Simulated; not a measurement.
# Relativistic treatment of TiPt

```
Ti Pt
1.0
     3.19200    0.00000    0.00000
     0.00000    3.19200    0.00000
     0.00000    0.00000    3.19200
Ti Pt
1 1
Direct
  0.50000 0.50000 0.50000
  0.00000 0.00000 0.00000
```

Atom numbers follow the list: Ti1, Pt2.

The cell is COD entry 1523470, as deposited and not checked against the literature; nothing was relaxed.

One fixed cell is solved with PBE by full-potential LAPW under different relativistic treatments. Pressure is positive in compression.

Settings: a Γ-centred 10×10×10 k mesh, Fermi–Dirac smearing of 0.05 eV, basis error target 0.5 meV/atom, no spin polarisation.

```csv
setting,P (GPa)
scalar-relativistic,-1.95
non-relativistic,?
with spin–orbit coupling,?
"scalar-relativistic, point nuclei",-1.98
```

(1) Fill in "P (GPa)" for the row "non-relativistic".

(2) Fill in "P (GPa)" for the row "with spin–orbit coupling".

## Answers

(1) 13.55.

(2) -2.35.

Time and hardware: 4 timed runs behind this (inputs of 2 atoms) took 18 s to 6.4 min of wall time each, on one thread of Arm Neoverse V1 (where recorded). Some hosts were shared, and the program was a development build.
